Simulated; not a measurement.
**NiO$_{2}$: computed DOS**

```xyz
3
Lattice="1.4021 0.8095 6.9743 -1.4021 0.8095 6.9743 0.0000 -1.6190 6.9743" Properties=species:S:1:pos:R:3 pbc="T T T"
Ni    0.0000    0.0000    0.0000
O     0.0000    0.0000   12.9975
O     0.0000    0.0000    7.9254
```

The cell is the one relaxed in the Materials Project (mp-35925), not relaxed further here; entries there can be hypothetical.

Theory: DFT, PBE, all-electron LAPW, scalar-relativistic.

Settings: a Γ-centred 11×11×11 k mesh, Fermi–Dirac smearing of 0.03 eV, basis error target 0.5 meV/atom, no spin polarisation.

States per eV and cell, averaged over 0.6 eV, from -6.3 to 2.5 eV, with energies (bin centres) from the valence-band top; empty bins are left out. The partial columns, the largest 3 alone, are projections on Löwdin-orthogonalised atomic shells (those that the program's projection atoms carry: the occupied ones and, for some elements, an empty d or f shell; other empty shells have no column), summed over atoms of an element. Weights on diffuse s and p shells depend on that basis and aren't pure angular character.

```csv
E (eV),total,O 2p,Ni 3d,O 2s
-6.1,0.89,0.57,0.23,0.02
-5.5,2.76,1.66,0.98,0.03
-4.9,3.59,2.03,1.44,0.07
-4.3,2.69,1.72,0.78,0.07
-3.7,2.74,1.56,1.07,0.06
-3.1,2.66,1.47,1.09,0.06
-2.5,1.41,0.76,0.62,0.01
-1.9,1.51,0.97,0.51,0.02
-1.3,4.70,1.39,3.19,0.05
-0.7,4.86,2.50,2.27,0.03
-0.1,2.21,1.03,1.15,0.01
1.1,0.03,0.01,0.02,0.00
1.7,4.28,2.16,2.00,0.09
2.3,2.35,1.32,1.01,0.01
```

Task: Where is the centre of the filled Ni 3d states between -13 eV and the top of the filled states?

Result: -2.53 eV from the valence-band top.

Run time: the run behind this (3 atoms in its input) needed 2.4 min on one thread (processor not recorded). Launch command: `dft run input.yaml --threads 1 --pin off --max-ram 4096MiB --backend cpu --events-out ev --progress --plain --runs-dir out`. The program was a development build.
